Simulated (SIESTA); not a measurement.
Input of a SIESTA 5.4.2 run:

Contents of run.py:

```python
from ase import Atoms
from ase.calculators.siesta import Siesta
from ase.units import Ry, GPa
from ase.eos import EquationOfState

atoms = Atoms(
    ['Te', 'Te', 'Pd'],
    cell=[
        [4.0365, 0.0, 0.0],
        [-2.01825, 3.4957115424, 0.0],
        [0.0, 0.0, 5.1262],
    ],
    scaled_positions=[
        [0.6666666667, 0.3333333333, 0.75],
        [0.3333333333, 0.6666666667, 0.25],
        [0.0, 0.0, 0.0],
    ],
    pbc=True,
)

fdf = {
    'SCFMustConverge': False,
    'OccupationFunction': 'FD',
    'ElectronicTemperature': '0.05 eV',
    'MaxSCFIterations': '120',
    'SCF.Mixer.Method': 'Pulay',
    'SCF.Mixer.Weight': '0.25',
    'SCF.Mixer.History': '8',
    'SCF.DM.Tolerance': '5.0e-05',
    'SCF.H.Tolerance': '1.0e-03 eV',
    'WriteForces': 'true',
    'Charge.Mulliken': 'end',
    'Charge.Hirshfeld': 'end',
    'Charge.Voronoi': 'end',
    'SaveRho': 'true',
    'SaveElectrostaticPotential': 'true',
}
calc = Siesta(
    label="Te2Pd",
    command="siesta < PREFIX.fdf > PREFIX.out",
    pseudo_path="pseudos",
    pseudo_qualifier="",
    xc=('LDA', 'PW92'),
    basis_set="DZP",
    mesh_cutoff=800 * Ry,
    energy_shift=0.002 * Ry,
    kpts=[8, 8, 5],
    spin="non-polarized",
    fdf_arguments=fdf,
)
atoms.calc = calc

cell0 = atoms.cell.copy()
volumes, energies = [], []
for x in [0.94, 0.96, 0.98, 1.0, 1.02, 1.04, 1.06]:
    atoms.set_cell(cell0 * x ** (1 / 3), scale_atoms=True)
    volumes.append(atoms.get_volume() / len(atoms))
    energies.append(atoms.get_potential_energy(force_consistent=True) / len(atoms))
    print(f"V = {volumes[-1]:.5f} A^3/atom   F = {energies[-1]:.6f} eV/atom", flush=True)
v0, e0, b0 = EquationOfState(volumes, energies, eos="birchmurnaghan").fit()
print(f"v0 = {v0:.4f} A^3/atom, e0 = {e0:.5f} eV/atom, B0 = {b0 / GPa:.1f} GPa")
```

Potentials or basis: PseudoDojo 0.4 standard (LDA files), DZP (energy shift 0.002 Ry).

Run with:

```sh
$ python run.py
```

Question: What does it give for the pressure derivative of the bulk modulus?

Answer: 4.7.

Question: What does it give for the equilibrium volume?

Answer: 25.05 Å³/atom.

Question: What does it give for the bulk modulus at fixed shape and positions?

Answer: 92 GPa.

Energy against volume, from the lowest point:
```tsv
volume (Å³/atom)	energy (meV/atom)
22.664	79.24
23.147	48.44
23.629	25.98
24.111	10.91
24.593	2.46
25.075	0.00
25.558	2.83
```

Caveat: semicore shells carry a single zeta, which can move pressures by several GPa and volumes by a few percent; the cell was scaled at fixed shape and fractional positions, which overstates the stiffness of a crystal with free parameters, most of all of layers and chains; the basis of atomic orbitals isn't converged, which shifts pressures, moduli and gaps. The run has no spin-orbit coupling, so splittings on Te are missing.

Time and hardware: the LDA equation of state behind this (3 atoms in its input) took 6.9 min (wall time) on one thread of Arm Neoverse V1. The host was shared with other jobs.
